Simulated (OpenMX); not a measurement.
# BaCd2P2 (P-3m1) in OpenMX: equation of state, part 2 of 2

OpenMX 3.8.5. Earlier steps stand in the parts before.

**6. Single point, PBE, 24.41 Å³/atom (volume scaled by 0.94)**

Contents of BaCd2P2.dat:

```
System.CurrrentDirectory             ./
System.Name                          BaCd2P2
DATA.PATH                            ./DFT_DATA13
level.of.stdout                      1
level.of.fileout                     0
Species.Number                       3
<Definition.of.Atomic.Species
  Ba  Ba10.0-s3p2d2          Ba_PBE13
  Cd  Cd7.0-s3p2d2           Cd_PBE13
  P   P7.0-s2p2d1f1          P_PBE13
Definition.of.Atomic.Species>

Atoms.Number                         5
Atoms.SpeciesAndCoordinates.Unit     FRAC
<Atoms.SpeciesAndCoordinates
    1  Ba    0.0000000000    0.0000000000    0.0000000000   5.000  5.000
    2  Cd    0.3333333333    0.6666666667    0.6303119600   6.000  6.000
    3  Cd    0.6666666667    0.3333333333    0.3696880400   6.000  6.000
    4  P     0.3333333333    0.6666666667    0.2684285500   2.500  2.500
    5  P     0.6666666667    0.3333333333    0.7315714500   2.500  2.500
Atoms.SpeciesAndCoordinates>

Atoms.UnitVectors.Unit               Ang
<Atoms.UnitVectors
     4.3466201674    0.0000000000    0.0000000000
    -2.1733100837    3.7642834856    0.0000000000
     0.0000000000    0.0000000000    7.4594040130
Atoms.UnitVectors>

scf.XcType                           GGA-PBE
scf.SpinPolarization                 off
scf.ElectronicTemperature            580.226
scf.maxIter                          100
scf.EigenvalueSolver                 band
scf.Kgrid                            7 7 5
scf.Mixing.Type                      rmm-diisk
scf.Init.Mixing.Weight               0.05
scf.Min.Mixing.Weight                0.001
scf.Max.Mixing.Weight                0.3
scf.Mixing.History                   25
scf.Mixing.StartPulay                8
scf.criterion                        1.0e-8
MD.Type                              nomd
scf.Ngrid                            50 50 100
scf.energycutoff                     500.0
```

Potentials or basis: OpenMX 2013 PBE set, Ba10.0-s3p2d2, Cd7.0-s3p2d2, P7.0-s2p2d1f1, fixed grid of 50 × 50 × 100 points.

The run is started by

```
$ openmx BaCd2P2.dat -nt 1 > BaCd2P2.std
```

BaCd2P2.out:

```text
Required cutoff energy (Ryd) for 3D-grids = 490.6435
      Used cutoff energy (Ryd) for 3D-grids = 487.6154, 487.6154, 496.6996
  Num. of grids of a-, b-, and c-axes = 50, 50, 100

  Num.Grid1.    50
  Num.Grid2.    50
  Num.Grid3.   100

  Cell_Volume =    823.634728428609 (Bohr^3)
  GridVol     =      0.003294538914 (Bohr^3)
  Cell vectors (bohr) of the grid cell (gtv)
    gtv_a =  0.164278421856,  0.000000000000,  0.000000000000
    gtv_b = -0.082139210928,  0.142269286622,  0.000000000000
    gtv_c =  0.000000000000,  0.000000000000,  0.140962296227
    |gtv_a| =  0.164278421856
    |gtv_b| =  0.164278421857
    |gtv_c| =  0.140962296227

***********************************************************

[... 349 lines left out ...]
  f5z^2-3r^2  0    0.003290515  0.003290515   0.006581029   0.000000000
  f5xz^2-xr^2 0    0.004490185  0.004490185   0.008980370   0.000000000
  f5yz^2-yr^2 0    0.004489511  0.004489511   0.008979023   0.000000000
  fzx^2-zy^2  0    0.005846800  0.005846800   0.011693600   0.000000000
  fxyz        0    0.005845498  0.005845498   0.011690996   0.000000000
  fx^3-3*xy^2 0    0.007442378  0.007442378   0.014884755   0.000000000
  f3yx^2-y^3  0    0.001653801  0.001653801   0.003307602   0.000000000
   sum over m      0.033058688  0.033058688   0.066117376   0.000000000
   sum over m+mul  0.033058688  0.033058688   0.066117376   0.000000000

***********************************************************
       xyz-coordinates (Ang) and forces (Hartree/Bohr)
***********************************************************

<coordinates.forces
  5
    1    Ba     0.00000   0.00000   0.00000   0.000000000010 -0.000000000000 -0.000000000002
    2    Cd    -0.00000   2.50952   4.70175  -0.000128720713  0.000327912314  0.002213085224
    3    Cd     2.17331   1.25476   2.75765   0.000128720866 -0.000327912314 -0.002213085222
    4     P    -0.00000   2.50952   2.00232  -0.000092381899  0.000072416941 -0.006570824739
    5     P     2.17331   1.25476   5.45709   0.000092381737 -0.000072416941  0.006570824739
coordinates.forces>

***********************************************************
       Fractional coordinates of the final structure
***********************************************************

     1     Ba     0.00000000000000   0.00000000000000   0.00000000000000
     2     Cd     0.33333333330000   0.66666666670000   0.63031196000000
     3     Cd     0.66666666670000   0.33333333330000   0.36968804000000
     4      P     0.33333333330000   0.66666666670000   0.26842855000000
     5      P     0.66666666670000   0.33333333330000   0.73157145000000
```

BaCd2P2.std:

```text
*******************************************************
 Welcome to OpenMX   Ver. 3.8.5
 Copyright (C), 2002-2014, T. Ozaki
 OpenMX comes with ABSOLUTELY NO WARRANTY.
 This is free software, and you are welcome to
 redistribute it under the constitution of the GNU-GPL.
*******************************************************
[... 230 lines left out ...]
  Uzs   =       0.000000000000
  Uzo   =       0.000000000000
  Uef   =       0.000000000000
  UvdW  =       0.000000000000
  Utot  =    -147.399094383835

*******************************************************
             MD or geometry opt. at MD = 1
*******************************************************

outputting data on grids to files...

The calculation was normally finished.
```

Run time: 4.1 min. Hardware: 1 thread of Arm Neoverse V2, shared host; peak memory 2.4 GiB.

What came out:

```
Free energy            : -4010.9337 eV
Largest force          : 0.338 eV/Å
Band gap on the k mesh : 0.84 eV, indirect (least direct gap 0.97 eV)
Mulliken charges       : Ba +0.36; Cd +0.08; P -0.25 e
```

Caveat: Mulliken charges move with the basis; spin-orbit coupling is left out, which moves the levels of the heavy elements; an odd mesh through Γ misses points on the zone boundary, where band edges often lie; the basis of atomic orbitals isn't converged, which shifts pressures, moduli and gaps.

**7. Single point, PBE, 27.53 Å³/atom (volume scaled by 1.06)**

Edit BaCd2P2.dat of step 6 so:

```diff
@@ -24,5 +24,5 @@
 <Atoms.UnitVectors
-     4.3466201674    0.0000000000    0.0000000000
-    -2.1733100837    3.7642834856    0.0000000000
-     0.0000000000    0.0000000000    7.4594040130
+     4.5242267295    0.0000000000    0.0000000000
+    -2.2621133648    3.9180952802    0.0000000000
+     0.0000000000    0.0000000000    7.7642015455
 Atoms.UnitVectors>
```

The run is started by

```
$ openmx BaCd2P2.dat -nt 1 > BaCd2P2.std
```

It took 3.6 min on 1 thread of Arm Neoverse V2, shared host; peak memory 2.2 GiB.

Results (log left out):

```yaml
Free_energy: -4011.0051 eV
Largest_force: 0.025 eV/Å
Band_gap_on_the_k_mesh: 0.57 eV, direct
Mulliken_charges: Ba +0.13; Cd +0.14; P -0.20 e
```

Caveat: Mulliken charges move with the basis; spin-orbit coupling is left out, which moves the levels of the heavy elements; an odd mesh through Γ misses points on the zone boundary, where band edges often lie; the basis of atomic orbitals isn't converged, which shifts pressures, moduli and gaps.

**8. Equation of state, PBE**

No new run: the results of the series are fitted here.

Results (log left out):

```yaml
Equilibrium_volume: 26.23 Å³/atom
Bulk_modulus_at_fixed_shape_and_positions: 54 GPa
Pressure_derivative_of_the_bulk_modulus: 4.6
```

Energy against volume, from the lowest point:
```tsv
volume (Å³/atom)	energy (meV/atom)
24.410	23.73
24.929	11.40
25.449	3.67
25.968	0.03
26.487	0.00
27.007	3.25
27.526	9.45
```

Caveat: volumes in these bases differ from converged ones by about 1 %, for some elements by several; the cell was scaled at fixed shape and fractional positions, which overstates the stiffness of a crystal with free parameters, most of all of layers and chains; the basis of atomic orbitals isn't converged, which shifts pressures, moduli and gaps.
